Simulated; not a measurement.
Input and command of a plane-wave DFT calculation:

```yaml
crystal:
  lattice:
    - [1.965109438, 1.134556463, 6.4172648725]
    - [-1.965109438, 1.134556463, 6.4172648725]
    - [0.0, -2.2691129261, 6.4172648725]
  atoms:
    - { symbol: Ga, position: [0.9975557, 0.9975557, 0.9975557] }
    - { symbol: Ga, position: [0.50249104, 0.50249104, 0.50249104] }
    - { symbol: P, position: [0.62501978, 0.62501978, 0.62501978] }
    - { symbol: As, position: [0.12493347, 0.12493347, 0.12493347] }
basis:
  ecutwfc: 420
kpoints:
  mp_grid: { grid: [12, 12, 12] }
hamiltonian:
  xc: pbe
scf:
  occupations: { method: fermi_dirac, width: 0.5 }
output:
  forces: true
  stress: true
  eigenvalues: true
```

```bash
dft run input.yaml --threads 1 --pin off --max-ram 2560MiB --backend cpu --events-out ev --progress --plain --runs-dir out
```

Processor: Arm Neoverse V2, 1 thread, on a host shared with other jobs.

Q: How long does it run, and how much memory does it take?

A: About 63 s on 1 thread of Arm Neoverse V2, on a shared host, peak memory 0.63 GiB. It solves 33 bands at 189 k points (the mesh reduced by the symmetry that the task leaves, which can be less than the crystal's) with about 1701 plane waves, in 10 SCF iterations.
